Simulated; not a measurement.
**What DFT gives for SrGaSiH**

```
CELL_PARAMETERS angstrom
2.07607 3.59585 0.00000
-2.07607 3.59585 0.00000
0.00000 0.00000 4.95954
ATOMIC_POSITIONS crystal
Sr 0.00000 0.00000 0.00000
Ga 0.66670 0.66660 0.54940
H 0.66670 0.66660 0.90310
Si 0.33330 0.33340 0.44440
```

Method: r2SCAN, no spin polarisation; PAW, plane waves to 500 eV, 7×7×5 Γ-centred mesh, fermi-dirac occupations (width 0.1 eV), atoms fixed.

Question: Is the cell too large or too small?

Answer: The pressure is 0.6 GPa (compression positive), so with the atoms held at these fractions the cell would first expand.

Question: What is the formation energy?

Answer: -0.51 eV an atom against the elements' usual phases (free molecules for gases, crystals otherwise, with no correction for O₂ or N₂), so it is bound against them; other compounds may still compete. Relaxing would lower it.

Question: How is the charge shared?

Answer: Bader charges in e: Sr +1.42, Ga +0.14, Si -0.95, H -0.61. In the mean Sr gives up most and Si takes most.

Question: Which atom feels the largest force, and which way?

Answer: The largest is on H3: 0.10 eV/Å, components (0.00, 0.00, -0.10). It makes 0° with the line to a nearest neighbour, Ga2 at 1.75 Å, pointing towards it.

Question: What is the band gap?

Answer: The gap is 0.68 eV, indirect (the least direct gap found is 1.47 eV). A semilocal functional usually gives too small a gap.

Origin: a database entry at a rescaled volume. Caveats: the mesh misses a band edge that the path finds.

Timing: the run behind this (4 atoms in its input) took 64 s on one thread (processor not recorded). The program was a development build.
